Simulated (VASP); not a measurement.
Ra:

```
Ra
1.0
    -2.57400    2.57400    2.57400
     2.57400   -2.57400    2.57400
     2.57400    2.57400   -2.57400
Ra
1
Direct
  0.00000 0.00000 0.00000
```

Base run:

| Item | Value |
| --- | --- |
| Program | VASP 6.6.1 |
| Functional | RPBE |
| Potentials or basis | VASP PAW PBE potentials, release 64 (Ra_sv) |
| Cutoff | 520 eV |
| k mesh | 7 × 7 × 7 |
| Occupations | gaussian, width 0.02 eV |
| Spin | no spin polarisation |

Its results: band gap on the k mesh none (metal or under the smearing width); pressure 1.0 GPa.

The run is repeated on the same cell with these changes: functional from RPBE to PBEsol; cutoff from 520 eV to 500 eV; further incar settings from ALGO = Normal; EDIFF = 1e-06 to ALGO = Fast; EDIFF = 1e-06. What comes out?

Band gap on the k mesh none (metal or under the smearing width); pressure -0.3 GPa.

Caveats: the PAW data sets were made with another functional, which shifts forces and pressure a little; spin-orbit coupling is left out, which moves the levels of the heavy elements.

Wall times: PBEsol single point, 13 s; RPBE single point, 13 s. They ran on one MPI rank of Intel Xeon Platinum 8488C (Sapphire Rapids). Launch command: `mpirun -np 1 vasp_std > vasp.out`. This isn't a like-for-like benchmark. The hosts were shared with other jobs.
